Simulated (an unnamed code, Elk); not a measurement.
# MoSe₂: Kohn–Sham core eigenvalues

```yaml
crystal:
  lattice:
    - [1.64600, 0.95032, 6.46400]
    - [-1.64600, 0.95032, 6.46400]
    - [0.00000, -1.90064, 6.46400]
  atoms:
    - { symbol: Mo, position: [0.66670, 0.66670, 0.66670] }
    - { symbol: Se, position: [0.25037, 0.25037, 0.25037] }
    - { symbol: Se, position: [0.41670, 0.41670, 0.41670] }
```

Atoms are numbered in the order listed.

The geometry is COD entry 1528933, unchecked; take it as a test cell.

These are results of DFT, PBE, all-electron APW+lo, Dirac cores, scalar-relativistic bands (Elk 11.2.3 with local patches), not measurements.

Numerical set-up: a Γ-centred 12×12×12 k mesh, Fermi–Dirac smearing of 0.0544 eV, R·Kmax = 8 on the mean sphere radius, lmax = 10, no spin polarisation; the unnamed code's LAPW agrees with Elk's plain run of this crystal within 0.15 eV in the gap (where the two part, Elk's levels and gaps are left out).

Levels are Kohn–Sham eigenvalues in eV below the valence-band top. Cores are solved by the Dirac equation on point nuclei, without Breit or QED terms; the bands are scalar-relativistic. These are initial-state values: measured binding energies are usually larger (except deep s levels of the heaviest atoms), while splittings and shifts carry over better.

Mo1 (sphere radius 2.25 bohr, 39.46 e inside): 1s 19810.4, 2s 2795.0, 2p1/2 2571.0, 2p3/2 2464.4, 3s 473.40, 3p1/2 388.16, 3p3/2 370.61, 3d3/2 219.99, 3d5/2 216.67
Se2 (sphere radius 2.08 bohr, 31.57 e inside): 1s 12495.8, 2s 1601.21, 2p1/2 1435.87, 2p3/2 1394.11, 3s 208.19, 3p1/2 151.66, 3p3/2 145.79
Se3 (sphere radius 2.08 bohr, 31.56 e inside): 1s 12495.8, 2s 1601.21, 2p1/2 1435.87, 2p3/2 1394.10, 3s 208.19, 3p1/2 151.66, 3p3/2 145.78

(1) What are the spin–orbit splittings of the core shells of Se3?

Shifts from these values (positive: deeper below the valence-band top) under changes of the run:

```tsv
change	Mo1 1s (eV)	Mo1 3d5/2 (eV)	Se2 1s (eV)	Se2 3p3/2 (eV)	Se3 1s (eV)	Se3 3p3/2 (eV)
volume scaled by 0.96	-0.08	-0.06	+0.06	+0.08	+0.06	+0.08
volume scaled by 0.99	-0.02	-0.01	+0.01	+0.02	+0.01	+0.02
volume scaled by 1.02	+0.04	+0.03	-0.03	-0.04	-0.03	-0.04
volume scaled by 0.94	-0.12	-0.09	+0.09	+0.13	+0.09	+0.12
volume scaled by 0.98	-0.04	-0.03	+0.03	+0.04	+0.03	+0.04
volume scaled by 1.01	+0.02	+0.01	-0.01	-0.02	-0.01	-0.02
```

## Answers

(1) 2p 41.8 eV, 3p 5.9 eV.

Wall-clock times with 3 atoms in the input: unnamed code, 3 min, on one thread of various Arm Neoverse and Intel Xeon processors. The hosts were shared, and the unnamed code was a development build.
